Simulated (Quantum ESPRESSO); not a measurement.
## Te2W in Quantum ESPRESSO: convergence with density cutoff

Input of the first run (density cutoff 180 Ry); the others differ in this setting and in those tied to it:

pw.in

```
&CONTROL
  calculation = 'scf'
  prefix = 'pwscf'
  outdir = './tmp'
  pseudo_dir = './pseudo'
  tprnfor = .true.
  tstress = .true.
  disk_io = 'nowf'
/
&SYSTEM
  ibrav = 0
  nat = 12
  ntyp = 2
  ecutwfc = 45
  ecutrho = 180
  nbnd = 67
  occupations = 'smearing'
  smearing = 'fd'
  degauss = 0.00734986
/
&ELECTRONS
  conv_thr = 2.4d-09
  electron_maxstep = 120
  mixing_beta = 0.5
/
ATOMIC_SPECIES
W    183.8400 w_pbesol_v1.2.uspp.F.UPF
Te   127.6000 te_pbesol_v1.uspp.F.UPF
CELL_PARAMETERS angstrom
   3.4960000000    0.0000000000    0.0000000000
   0.0000000000    6.2820000000    0.0000000000
   0.0000000000    0.0000000000   14.0700000000
ATOMIC_POSITIONS crystal
W      0.0017860000    0.9014270000    0.5012040000
W      0.5009500000    0.0997640000   -0.0004350000
W      0.5005060000    0.5418890000    0.5157370000
W      0.0001460000    0.4551940000    0.0155670000
Te     0.5025570000    0.7969710000    0.3611240000
Te     0.0084980000    0.2021940000    0.8605770000
Te    -0.0005480000    0.8534400000    0.1103110000
Te     0.4993300000    0.1500040000    0.6086470000
Te     0.4966520000    0.3575500000    0.1545190000
Te    -0.0031330000    0.6444680000    0.6544870000
Te     0.0014500000    0.2948690000    0.4032890000
Te     0.5023960000    0.7019240000    0.9019240000
K_POINTS automatic
3 2 1 0 0 0
```

Potentials or basis: GBRV 1.5 PBEsol.

Launch:

```sh
$ OMP_NUM_THREADS=1 pw.x -in pw.in > pw.out
```

The cell isn't the ideal one: atoms moved at random, drawn with an rms of 0.02 Å.

Hardware: 1 thread of Intel(R) Xeon(R) Processor @ 2.70GHz (shared host).

```csv
density cutoff,"energy less the tightest run, at zero smearing (meV/atom)",SCF cycles,CPU time (s),peak memory (GiB)
180 Ry,0.01,17,150,0.71
225 Ry,-0.02,17,170,0.9
270 Ry,0.00,17,200,1.1
315 Ry,-0.01,17,270,1.4
360 Ry,0.00,17,270,1.6
450 Ry,0.00,18,320,2.2
540 Ry,0.00,17,390,2.9
720 Ry,timed out after 450 s,-,-,-
```

Against the tightest run, the energy stays within 1 meV/atom from 180 Ry on. The tightest run that finished is the yardstick and may itself not be fully converged.

Caveat, for the tightest run too: the k mesh is coarse (spacing up to 0.60 Å⁻¹), so the values aren't converged. The run has no spin-orbit coupling, so splittings on Te, W are missing.

The version of Quantum ESPRESSO was 7.5.
